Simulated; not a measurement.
## Relativistic treatment of ZrOs

```
CELL_PARAMETERS angstrom
3.26300 0.00000 0.00000
0.00000 3.26300 0.00000
0.00000 0.00000 3.26300
ATOMIC_POSITIONS crystal
Zr 0.50000 0.50000 0.50000
Os 0.00000 0.00000 0.00000
```

Atoms are numbered in the order listed.

Conventional cell: a = 3.263 Å, b = 3.263 Å, c = 3.263 Å, α = 90.00°, β = 90.00°, γ = 90.00°. Zr (atom 1) has 8 Os at 2.83 Å as nearest neighbours. Os (atom 2) has 8 Zr at 2.83 Å as nearest neighbours.

The cell is COD entry 1523503, as deposited and not checked against the literature; nothing was relaxed.

One fixed cell is solved with PBE by frozen-core PAW under different relativistic treatments. Pressure is positive in compression.

Sampling and basis: a Γ-centred 13×13×13 k mesh, Fermi–Dirac smearing of 0.03 eV, cutoff 420 eV, no spin polarisation.

```
                 setting  P (GPa)  lowest level at Γ above −25 eV, from the valence-band top or, without a gap, the Fermi level (eV)
     scalar-relativistic     3.85                                                                                              -7.97
with spin–orbit coupling     4.12                                                                                              -7.96
```

Time and hardware: of two timed runs behind this (inputs of 2 atoms), the shorter took 12 s of wall time and the longer 30 s, on one thread of Intel Xeon 6975P-C (Granite Rapids), where recorded. Some hosts were shared, and the program was a development build.
